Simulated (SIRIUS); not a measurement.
# CaH2O2 (Portlandite) under changes of volume

One of the cells (10.957 Å³/atom); the others are scaled copies at fixed shape and fractional positions:

```
CELL_PARAMETERS angstrom
3.58900 0.00000 0.00000
-1.79450 3.10817 0.00000
0.00000 0.00000 4.91100
ATOMIC_POSITIONS crystal
Ca 0.00000 0.00000 0.00000
O 0.66667 0.33333 0.23410
O 0.33333 0.66667 0.76590
H 0.66667 0.33333 0.42850
H 0.33333 0.66667 0.57150
```

```yaml
Program: SIRIUS 7.12.0
Functional: PBEsol
Potentials_or_basis: PseudoDojo 0.4.1 PBEsol standard (scalar relativistic)
Cutoff: 1152 eV
Density_cutoff: 4606 eV
k_mesh: 9 × 9 × 6
Occupations: fermi-dirac, width 0.05 eV
Spin: no spin polarisation
```

| volume (Å³/atom) | energy over the lowest point (meV/atom) | pressure (GPa) | gap on the mesh (eV) | largest force (eV/Å) |
| --- | --- | --- | --- | --- |
| 10.299 | 10.89 | 5.9 | 4.34 | 1.917 |
| 10.518 | ? | ? | ? | ? |
| 10.738 | 0.84 | 1.5 | 4.18 | 1.159 |
| 10.957 | 0.00 | -0.3 | 4.10 | 0.910 |
| 11.176 | 1.60 | -2.0 | 4.03 | 0.688 |
| 11.395 | 5.40 | -3.6 | 3.96 | 0.476 |
| 11.614 | 11.20 | -4.9 | 3.89 | 0.273 |

Problem. What does the run at 10.518 Å³/atom give?

Solution. Energy over the lowest point 4.38 meV/atom; pressure 3.6 GPa; gap on the mesh 4.26 eV; largest force 1.528 eV/Å.

Worked out: A Birch-Murnaghan fit of order 3 (a polynomial in V^(-2/3)) to the other rows has its minimum at 10.92 Å³/atom with B0 = V·E''(V) = 90 GPa and B' = 3.9 at fixed shape and positions, which overstates the stiffness. It gives 4.38 meV/atom at 10.518 Å³/atom, against the run's 4.38, and -dE/dV = 3.6 GPa, against 3.6. A straight line through the other rows of the gap, of slope -3.74 eV per unit of ln V, gives 4.26 eV, against the run's 4.26.

Energies are extrapolated to zero smearing.

Caveats: an odd mesh through Γ misses points on the zone boundary, where band edges often lie; forces of over 1 eV/Å show positions far from the minimum, so gaps and moduli don't describe the material at rest (some runs).

Cost: 7 timed runs behind this (PBEsol single point; inputs of 5 atoms) needed 30 to 33 s of wall time each (median 32 s), on 4 threads of Intel Xeon 6975P-C (Granite Rapids). The hosts were shared, so the times are rough.
